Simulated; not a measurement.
Crystal: Ge2Mo.

```
Mo Ge
1.0
    -1.66010    1.66010    4.09319
     1.66010   -1.66010    4.09319
     1.66010    1.66010   -4.09319
Mo Ge
1 2
Direct
  0.00000 0.00000 0.00000
  0.33833 0.33833 0.00000
  0.66167 0.66167 0.00000
```

The cell comes from a database or a generator and needn't be the stable form of this composition.

Base run:

| Item | Value |
| --- | --- |
| Program | unnamed code |
| Functional | r2SCAN |
| Potentials or basis | built-in PAW |
| Cutoff | 500 eV |
| Density cutoff | 2000 eV |
| k mesh | 11 × 11 × 11 |
| Occupations | fermi-dirac, width 0.05 eV |
| Spin | no spin polarisation |

Its results: band gap on the k mesh none (metal or under the smearing width); pressure 0.0 GPa.

Problem. After a change of settings the same cell gave: band gap on the k mesh none (metal or under the smearing width); pressure -5.9 GPa. Which change was it?
A. functional from r2SCAN to PBEsol; cutoff from 500 eV to 420 eV; density cutoff from 2000 eV to 1680 eV; hubbard terms from none to Mo d U = 8 eV; hubbard projectors from none to ortho-atomic (the default)
B. functional from r2SCAN to LDA; cutoff from 500 eV to 420 eV; density cutoff from 2000 eV to 1680 eV
C. functional from r2SCAN to PBEsol; cutoff from 500 eV to 420 eV; density cutoff from 2000 eV to 1680 eV
D. functional from r2SCAN to PBEsol; cutoff from 500 eV to 420 eV; density cutoff from 2000 eV to 1680 eV; occupations from fermi-dirac, width 0.05 eV to gaussian, width 0.05 eV

Solution. B.

Caveats: the PAW data sets come from PBE, with cores solved anew for the run's functional, which leaves a small shift of forces and pressure.

Not every run made on this cell is shown here.

Timing: 14 timed runs behind this (inputs of 3 atoms) needed 6.9 s to 3.7 min of wall time each (median 33 s), on 1 to 2 threads of various AMD EPYC, Arm Neoverse and Intel Xeon processors, plus one NVIDIA H100 GPU for 2 of the runs. Among them: PBEsol single point, 6.9 s on one thread; LDA band structure, 7.8 s on 2 threads; r2SCAN band structure, 13 s on 2 threads; PBEsol band structure with spin-orbit coupling, 1.8 min on 2 threads. This isn't a like-for-like benchmark. The hosts were shared with other jobs. The program was a development build.
